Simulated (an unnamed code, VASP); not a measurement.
SiC and the effect of the pressure

The cell as given:

```yaml
crystal:
  lattice:
    - [0.00000, 2.17900, 2.17900]
    - [2.17900, 0.00000, 2.17900]
    - [2.17900, 2.17900, 0.00000]
  atoms:
    - { symbol: Si, position: [0.00000, 0.00000, 0.00000] }
    - { symbol: C, position: [0.75000, 0.75000, 0.75000] }
```

Kept alike: task relaxation of cell and atoms; functional PBE; k mesh 10 × 10 × 10; occupations fermi-dirac, width 0.05 eV; no spin polarisation. Program: unnamed code, all-electron LAPW, scalar-relativistic. The mesh is that of the run's cell of 2 atoms. No spin-orbit coupling.

| run | band gap (eV) | volume (Å³/atom) |
| --- | --- | --- |
| A | 1.332 | 10.057 |
| B | 1.296 | 9.690 |
| C | 1.364 | 10.405 |
| D | 1.262 | 9.376 |
| E | 1.372 | 10.501 |
| F | 1.352 | 10.268 |

Gaps hold for each row's own relaxed cell. The relaxations keep at least the cell's symmetry (F-43m). The runs follow the start's structure, whether or not it is the stable one at these pressures. A gap read on the mesh alone can miss an edge between its points.

The runs differ in the pressure alone: 0; 2; 5; 10; 20; 30 GPa. Which run is which?

Run A is 10 GPa; run B is 20 GPa; run C is 2 GPa; run D is 30 GPa; run E is 0 GPa; run F is 5 GPa. The band gap falls from 1.372 to 1.262 eV between 0 and 30 GPa. A twin series (VASP, PBE PAW files C, Si, 600 eV) moves it by -0.1128 between 0 and 30, against -0.1102 eV here. The volume falls from 10.501 to 9.376 Å³/atom between 0 and 30 GPa. The volume falls ever more slowly, since the solid stiffens under load. At the pressures aimed at, which the runs meet within some tenths of a GPa, the step from 0 to 5 GPa gives a mean bulk modulus near 223 GPa, the last step 304 GPa.

Wall times: PBE cell relaxation in the unnamed code (6 runs), 17 to 23 s each on one thread of Arm Neoverse V1. The hosts were shared, and the unnamed code was a development build.
